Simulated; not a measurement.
**CuRhO2 (R-3m): the size of the finite step**

```yaml
crystal:
  lattice:
    - [1.53556, 0.88656, 5.63867]
    - [-1.53556, 0.88656, 5.63867]
    - [0.00000, -1.77312, 5.63867]
  atoms:
    - { symbol: Cu, position: [0.00000, 0.00000, 0.00000] }
    - { symbol: Rh, position: [0.50000, 0.50000, 0.50000] }
    - { symbol: O, position: [0.10765, 0.10765, 0.10765] }
    - { symbol: O, position: [0.89235, 0.89235, 0.89235] }
```

Unless marked otherwise, the numbers come from PBEsol, PAW on the program's default frozen-core files (fitted under PBE), scalar-relativistic. k mesh 8×8×8, strains of ±0.005, fixed occupations, cutoff 420 eV. The cell was relaxed by PAW under this functional.

(1) Elastic constants come from stresses at strains of ±0.005 (two-point stencil): C11 = 235.5, C12 = 113.1, C13 = 169.1, C14 = -7.2, C33 = 418.8, C44 = 27.6 GPa. What does an amplitude of 0.02 give?

Answers

(1) C11 = 235.0, C12 = 113.1, C13 = 169.4, C14 = -7.2, C33 = 418.6, C44 = 27.5 GPa. Nothing moves by 1 %.

Keep in mind: frozen-core PAW files fitted under PBE, their cores solved anew for the functional of the run.

Of two timed runs behind this (PBEsol elastic-constant; inputs of 4 atoms), the shorter needed 90 s of wall time and the longer 2 min, on 2 threads of Intel Xeon Platinum 8488C (Sapphire Rapids). The hosts were shared with other jobs. The program was a development build.
